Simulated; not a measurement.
## Deforming NbPd3

```
Nb Pd
1.0
    -1.93500    1.93500    3.98000
     1.93500   -1.93500    3.98000
     1.93500    1.93500   -3.98000
Nb Pd
1 3
Direct
  0.00000 0.00000 0.00000
  0.75000 0.25000 0.50000
  0.25000 0.75000 0.50000
  0.50000 0.50000 0.00000
```

Atoms are numbered in the order listed.

Conventional cell: a = 3.870 Å, b = 3.870 Å, c = 7.960 Å, α = 90.00°, β = 90.00°, γ = 90.00°. Around Nb (atom 1) lie 12 Pd at 2.74 to 2.78 Å. Pd (atom 2) has 8 Pd at 2.74 to 2.78 Å and 4 Nb at 2.78 Å as nearest neighbours. Pd (atom 4) is surrounded by 4 Nb at 2.74 Å and 8 Pd at 2.78 Å.

The cell comes from COD entry 1522416, which wasn't checked; take it as a given geometry.

Spin polarisation is left out, and whether a magnetic state lies lower isn't shown here.

All numbers below come from an electronic-structure code, DFT, LDA, PAW with the program's default frozen-core files, scalar-relativistic.

The runs use a Γ-centred 15×15×15 k mesh, Fermi–Dirac smearing of 0.03 eV, cutoff 420 eV, no spin polarisation; the PAW files were made with PBE, and the program remakes their frozen cores for this functional.

The unchanged cell is at -4.41 GPa.

In a metal, stresses and small energies carry noise from the k mesh.

x, y and z are the Cartesian axes of the cell as listed; fractional coordinates follow a strain, and an engineering shear is twice the off-diagonal strain component.

With equal xy, yz and zx engineering shear strains of -2 %: energy change +6.7 meV/atom; stress change (xx, yy, zz, yz, xz, xy) 0.30, 0.30, 0.31, 2.39, 2.39, 2.51 GPa, compression positive; change of the force on Pd2 (0.028, -0.028, 0.000) eV/Å.

(1) With this change (equal xy, yz and zx engineering shear strains of -1 %), what becomes of the energy and stress and forces?

With equal xy, yz and zx engineering shear strains of +1 %: energy change +1.7 meV/atom; stress change (xx, yy, zz, yz, xz, xy) 0.08, 0.08, 0.08, -1.20, -1.20, -1.28 GPa, compression positive; change of the force on Pd3 (0.013, -0.013, 0.000) eV/Å.

(2) With this change (equal xy, yz and zx engineering shear strains of +2 %), what becomes of the energy and stress and forces?

Answers

(1) Energy change +1.7 meV/atom; stress change (xx, yy, zz, yz, xz, xy) 0.08, 0.08, 0.08, 1.20, 1.20, 1.28 GPa, compression positive; change of the force on Pd2 (0.014, -0.014, 0.000) eV/Å.

(2) Energy change +6.7 meV/atom; stress change (xx, yy, zz, yz, xz, xy) 0.31, 0.31, 0.30, -2.41, -2.41, -2.53 GPa, compression positive; change of the force on Pd3 (0.025, -0.025, 0.000) eV/Å.

Cost: 5 timed runs behind this (inputs of 4 atoms) took 76 s to 2.1 min of wall time each (median 91 s), on one thread of Arm Neoverse V1 or Intel Xeon Platinum 8259CL (Skylake/Cascade Lake). Launch command: `dft run input.yaml --threads 1 --pin off --max-ram 4096MiB --backend cpu --events-out ev --progress --plain --runs-dir out`. The hosts were shared, so the times are rough. The program was a development build.
